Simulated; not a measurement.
## HfBe₂: how the axes shrink under pressure

HfBe₂, P6/mmm, a = 3.776 Å, c = 3.188 Å. The structure is a Materials Project entry; whether it is the stable form wasn't checked. The program: PBE, PAW, 420 eV, Γ-centred 12×12×14 mesh on 3 atoms, Gaussian smearing 0.10 eV; no spin polarisation. Cell and atoms are relaxed at each pressure, and no other structure is tried, so the rows at high pressure may lie past a change of phase. y = 100 ln(c/c0) with c0 = 3.1883 Å, so nearly a change in per cent. The pressures are the targets, met within 0.03 GPa.

| P (GPa) | y | 100 ln(a/a0) |
| --- | --- | --- |
| -3.0 | 0.77 | 0.85 |
| 0.0 | 0.00 | 0.00 |
| 3.0 | ? | ? |
| 8.0 | -1.72 | -1.99 |
| 15.0 | -3.01 | -3.45 |
| 30.0 | -5.53 | -5.88 |
| 60.0 | -9.08 | -9.62 |

Problem. Fit y = c1 P + c2 P² to the other rows, give the linear compressibility along c, and predict the missing y.

Solution. Least squares on the rows shown. y = −0.2190 P + 0.001131 P². The linear compressibility along c is −c1/100 = 2.19 per TPa, against 2.43 along a from the same fit to the last column (its missing entry is -0.79): the crystal is about as stiff along both at low pressure. The runs next to zero pressure give 2.46 and 2.74, so a parabola over the whole range misstates the start. At P = 3.0 the fit asked for gives -0.65. The run gave -0.70, so the fit is 0.05 too high, within the rms miss on the fitted rows (0.05).

The mesh isn't the same in all rows (12×12×14, 15×15×14). Spin–orbit coupling is left out, which can shift energies with elements as heavy as these.

Time and hardware: 7 of the runs behind this (inputs of 3 atoms) took 16 to 26 s of wall time each (median 19 s), on one thread (processor not recorded). For example: PBE cell relaxation, 20 s. The program was a development build.
